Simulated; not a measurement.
## SnS: pressure and energy above relaxed cell against volume per atom

Plane-wave density functional theory, PAW datasets, Gaussian smearing 0.05 eV: one cell in which all forces lie under 0.002 eV/angstrom; stress (xx yy zz yz xz xy) and pressure positive in compression; site moments are of spin alone; formation energy from the elements run alike, uncorrected. The results are calculated, by an electronic-structure code.

Cell of the first row (space group Fm-3m, No. 225):
```
CELL_PARAMETERS angstrom
0.00000 2.88490 2.88490
2.88490 0.00000 2.88490
2.88490 2.88490 0.00000
ATOMIC_POSITIONS crystal
Sn 0.50000 0.50000 0.50000
S 0.00000 0.00000 0.00000
```

Settings of every row: paw set soft_2; functional PBE; spin treatment none; moment partition spheres; spin axis none; wave cutoff 420 eV; k mesh 10x10x10; SCF start atoms; lower state search light; symmetry use detected.

Atom first moment, atom hubbard u: 0 on all atoms.

| row | volume per atom (Å³) | pressure (GPa) | energy above relaxed cell (meV per atom) | formation energy (eV per atom) |
| --- | --- | --- | --- | --- |
| 1 | 24.01 | 2.393 | 7.21 | -0.4258 |
| 2 | 24.51 | 1.135 | 1.74 | -0.4313 |
| 3 | 24.633 | 0.844 | 0.98 | -0.432 |
| 4 | 24.772 | ? | ? | ? |
| 5 | 25.01 | -0.002 | 0 | -0.433 |
| 6 | 25.51 | -1.029 | 1.64 | -0.4314 |
| 7 | 26.01 | -1.956 | 6.32 | -0.4267 |

Question: what pressure and energy above relaxed cell should row 4 give?

Worked fit of pressure. Take u = (V_r/V)^(2/3) − 1 with V_r = 24.822 Å³ an atom, which is twice the finite (Eulerian) strain; such expansions in the strain, on which the Birch-Murnaghan equation of state is built, carry the rest volume and the bulk modulus. The shown rows have u = 0.02242, 0.00847, 0.00511, -0.00502, -0.01806, -0.03069. Least squares give pressure = 0.4119 + 83.619 × u + 210.9 × u² GPa; a straight line predicts inner rows, each left out in turn, worse (root mean square 0.055 against 0.00077 GPa). The rows lie off it by 0.000, 0.000, -0.001, 0.001, 0.000, 0.000. The pressure vanishes at u = -0.0050, or V = 25.01 Å³ an atom, and there the bulk modulus at fixed shape and fractions is B = −V dP/dV = (2/3)(1 + u) dP/du = 54.1 GPa. The withheld row has u = 0.00135, so the fit gives 0.4119 + 83.619 × (0.00135) + 210.9 × (0.00135)² = 0.525 GPa.

The calculation gave 0.526 GPa. The fit lies 0.001 GPa (0.023 % of the column's range) below it, one unit of the last digit.

Worked fit of energy above relaxed cell. Take u = (V_r/V)^(2/3) − 1 with V_r = 24.822 Å³ an atom, which is twice the finite (Eulerian) strain; such expansions in the strain, on which the Birch-Murnaghan equation of state is built, carry the rest volume and the bulk modulus. The shown rows have u = 0.02242, 0.00847, 0.00511, -0.00502, -0.01806, -0.03069. Least squares give energy above relaxed cell = 0.241 + 95.92 × u + 9582 × u² meV per atom; a straight line predicts inner rows, each left out in turn, worse (root mean square 2.5 against 0.0046 meV per atom). The rows lie off it by 0.00, 0.00, 0.00, 0.00, 0.01, 0.00. Its lowest point lies at u = -0.0050, or V = 25.01 Å³ an atom, and the curvature there gives the bulk modulus at fixed shape and fractions, B = (4/9)(1 + u)² E″(u)/V = 54 GPa. The withheld row has u = 0.00135, so the fit gives 0.241 + 95.92 × (0.00135) + 9582 × (0.00135)² = 0.39 meV per atom.

The calculation gave 0.39 meV per atom. The fit meets it to the printed digit.

The other values of row 4: formation energy -0.4326 eV per atom.

Time and hardware: 7 timed runs behind this (PBE single point; inputs of 2 atoms) needed 0.84 to 1.1 s of wall time each (median 0.85 s), on 2 threads of Arm Neoverse V2. Launch command: `dft run input.yaml --threads 2 --pin off --max-ram 2662MiB --backend cpu --events-out ev --progress --plain --runs-dir out`. The hosts were shared, so the times are rough. The program was a development build.
